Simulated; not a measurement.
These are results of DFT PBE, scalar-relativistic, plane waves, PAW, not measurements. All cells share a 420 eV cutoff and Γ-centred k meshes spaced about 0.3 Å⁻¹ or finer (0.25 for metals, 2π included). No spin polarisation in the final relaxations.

All energies are static (0 K, no zero-point motion). All come from trial cells, and lower structures may exist.

Problem. Which of these relaxed structures of BW2 is the lowest in energy?
1.

Space group Pnnm (No. 58). a = 4.757 Å, b = 5.397 Å, c = 3.079 Å, α = 90.00°, β = 90.00°, γ = 90.00°
```
atom  site  symmetry       x       y       z
   B    2a     ..2/m  0.0000  0.0000  0.0000
   W    4g       ..m  0.2344  0.3467  0.0000
```

2.

Space group I4/mmm (No. 139). a = 2.798 Å, b = 2.798 Å, c = 9.837 Å, α = 90.00°, β = 90.00°, γ = 90.00°
```
atom  site  symmetry       x       y       z
   B    2a     4/mmm  0.0000  0.0000  0.0000
   W    4e       4mm  0.5000  0.5000  0.1335
```

3.

Space group P-3m1 (No. 164). a = 3.091 Å, b = 3.091 Å, c = 4.735 Å, α = 90.00°, β = 90.00°, γ = 120.00°
```csv
atom,site,symmetry,x,y,z
B,1a,-3m.,0.0000,0.0000,0.0000
W,2d,3m.,0.3333,0.6667,0.2625
```

Solution. 3. It has the cadmium iodide type, space group P-3m1 (No. 164); the next, 1, with the marcasite type, space group Pnnm (No. 58), lies 48 meV/atom higher. Counting B atoms around W (those within 1.25 times the shortest such distance or 1.15 times the sum of covalent radii, 1.27 where that leaves under three), the lowest and the next both have W 3.

Spin–orbit coupling, which can matter for W, is left out. A magnetic state wasn't ruled out in cells without spin, among them P-3m1, I4/mmm. With atoms moved at random, P-3m1 came back. Without a clear test, and held by symmetry: Pnnm and I4/mmm. A cell as deposited in COD, relaxed alike (I4/mcm), lies 96 meV/atom below the lowest cell that the search refined. Some types were kept out of the candidates beforehand, so the set may lack a known form.

Timing: 7 of the runs behind this (PBE cell relaxation; inputs of 3 to 6 atoms) took 23 s to 3.7 min of wall time each (median 56 s), on one thread of Intel Xeon Platinum 8375C (Ice Lake). Launch command: `dft run input.yaml --threads 1 --pin off --max-ram 2560MiB --backend cpu --events-out ev --progress --plain --runs-dir out`. The hosts were shared with other jobs. The program was a development build.
